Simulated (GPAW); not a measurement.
Write an ASE script for GPAW 26.7.0 that does the following.

| Quantity | Value |
| --- | --- |
| Task | relaxation of cell and atoms |
| Functional | PBEsol |
| Dispersion | D4 |
| Potentials or basis | PAW data sets generated in the run's folder for this functional |
| Cutoff | 600 eV |
| Basis | pw |
| k mesh | 7 × 7 × 7 |
| Occupations | fermi-dirac, width 0.05 eV |
| Spin | no spin polarisation |
| Maxiter | 150 |
| Optimizer | BFGS |
| Fmax | 0.02 eV/Å |
| Max steps | 60 |
| Convergence | density=1e-05 forces=0.0001 |

TePb:

```
Pb Te
1.0
     0.00000    3.23100    3.23100
     3.23100    0.00000    3.23100
     3.23100    3.23100    0.00000
Pb Te
1 1
Cartesian
  0.0000 0.0000 0.0000
  3.2310 3.2310 3.2310
```

The input as run:

run.py

```python
from ase import Atoms
from ase.calculators.mixing import SumCalculator
from ase.filters import FrechetCellFilter
from ase.io import write
from ase.optimize import BFGS
from dftd4.ase import DFTD4
from gpaw import GPAW, PW, setup_paths

setup_paths.insert(0, '.')

atoms = Atoms(['Pb', 'Te'],
              cell=[[0.0, 3.231, 3.231],
                    [3.231, 0.0, 3.231],
                    [3.231, 3.231, 0.0]],
              scaled_positions=[[0.0, 0.0, 0.0],
                                [0.5, 0.5, 0.5]],
              pbc=True)

calc = GPAW(mode=PW(600),
            xc='PBEsol',
            kpts={'size': (7, 7, 7), 'gamma': True},
            occupations={'name': 'fermi-dirac', 'width': 0.05},
            nbands=19,
            convergence={'density': 1e-05, 'forces': 0.0001},
            maxiter=150,
            txt='gpaw.txt')
atoms.calc = SumCalculator([calc, DFTD4(method='pbesol')])
opt = BFGS(FrechetCellFilter(atoms), trajectory='relax.traj', logfile='-')
done = opt.run(fmax=0.02, steps=60)
calc.write('gs.gpw')
write('result.traj', atoms)
print('Converged:', done)
print('Cell:', atoms.cell.cellpar().round(4))
print('Volume:', round(atoms.get_volume(), 4))
print(atoms.get_scaled_positions().round(5))
```

Potentials or basis: PAW data sets generated in the run's folder for this functional, pw.

Launch:

```console
$ gpaw-setup -f PBEsol Pb Te
$ OMP_NUM_THREADS=1 python run.py
```

It gave:

```json
{"Relaxed volume": "32.37 Å³/atom", "Relaxed cell": "a = 4.507 Å, b = 4.507 Å, c = 4.507 Å, α = 60.00°, β = 60.00°, γ = 60.00°", "Space group after relaxing (to 0.05 Å)": "Fm-3m (No. 225)", "Energy gained by relaxing": "7.9 meV/atom", "Ionic steps": "4", "Pressure after relaxing": "0.0 GPa", "Dispersion energy per atom": "-0.263 eV"}
```

Caveat: the real-space grid changes only in steps as the cell moves.

Wall time 2.2 min on 1 thread of Arm Neoverse V1, with other jobs on the host, peak memory 0.25 GiB.
